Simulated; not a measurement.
SrGe2Pd2 under changes of volume

One of the cells (19.923 Å³/atom); the others are scaled copies at fixed shape and fractional positions:

```xyz
5
Lattice="-2.2010 2.2010 5.1408 2.2010 -2.2010 5.1408 2.2010 2.2010 -5.1408" Properties=species:S:1:pos:R:3 pbc="T T T"
Pd    0.0000    2.2010    2.5704
Pd    2.2010    0.0000    2.5704
Sr    0.0000    0.0000    0.0000
Ge    0.0000    0.0000    3.8071
Ge    0.0000    0.0000    6.4744
```

The cell is a database's computed one.

```yaml
Program: an electronic-structure code
Functional: PBE
Potentials_or_basis: built-in PAW
Cutoff: "420 eV (not typed: the program's choice for these potentials)"
k_mesh: 9 × 9 × 9
Occupations: fermi-dirac, width 0.05 eV
Spin: no spin polarisation
```

```csv
volume (Å³/atom),energy over the lowest point (meV/atom),pressure (GPa),largest force (eV/Å)
18.727,45.78,9.4,0.567
19.126,?,?,?
19.524,11.81,4.4,0.257
19.923,3.44,2.3,0.123
20.321,0.00,0.5,0.000
20.720,0.95,-1.2,0.111
21.118,5.80,-2.7,0.213
```

Task: What does the run at 19.126 Å³/atom give?

Result: Energy over the lowest point 25.70 meV/atom; pressure 6.8 GPa; largest force 0.405 eV/Å.

Worked out: A Birch-Murnaghan fit of order 3 (a polynomial in V^(-2/3)) to the other rows has its minimum at 20.43 Å³/atom with B0 = V·E''(V) = 88 GPa and B' = 4.9 at fixed shape and positions, which overstates the stiffness. It gives 25.68 meV/atom at 19.126 Å³/atom, against the run's 25.70, and -dE/dV = 6.8 GPa, against 6.8.

Energies are extrapolated to zero smearing.

Time and hardware: 7 timed runs behind this (PBE single point; inputs of 5 atoms) took 8.3 to 12 s of wall time each (median 9.1 s), on 2 threads of Arm Neoverse V1. Launch command: `dft run input.yaml --threads 2 --pin off --max-ram 5120MiB --backend cpu --events-out ev --progress --plain --runs-dir out`. The hosts were shared with other jobs. The program was a development build.
